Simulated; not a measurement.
**BeSe**

```xyz
2
Lattice="0.0000 2.5840 2.5840 2.5840 0.0000 2.5840 2.5840 2.5840 0.0000" Properties=species:S:1:pos:R:3 pbc="T T T"
Be    0.0000    0.0000    0.0000
Se    3.8760    3.8760    3.8760
```

Atom numbers follow the list: Be1, Se2.

Structure from Materials Project entry mp-1541 (possibly hypothetical), not relaxed further.

Methods: DFT, r2SCAN, all-electron LAPW, scalar-relativistic; DFT, r2SCAN, PAW with the program's default frozen-core files, scalar-relativistic.

For LAPW: a Γ-centred 8×8×8 k mesh, Fermi–Dirac smearing of 0.03 eV, basis error target 1 meV/atom, no spin polarisation. PAW takes a cutoff of 500 eV at this cell (files made with PBE, cores remade for this functional). The runs share mesh, smearing and spin set-up. Values come from LAPW unless marked.

- Smallest direct gap on the path: 5.01 eV
- Volume per atom: 17.25 Å³

(1) Bader charges (from the PAW run): what does the calculation give?

(2) Predict this quantity. Löwdin charges (with 0.30 e of the cell spilling out of the atomic basis, so their sizes and signs hang on that basis).

(3) Predict this quantity. Band gap.

(4) Give the computed value. Pressure at this cell.

Answers

(1) Be1 +1.64, Se2 -1.64 e.

(2) Be1 1.38, Se2 -1.07 e.

(3) 3.13 eV, indirect from Γ to X (-0.5, -0.5, 0).

(4) -2.2 kbar.

Of two timed runs behind this (inputs of 2 atoms), the shorter needed 13 s of wall time and the longer 27 s, on one thread (processor not recorded). The program was a development build.
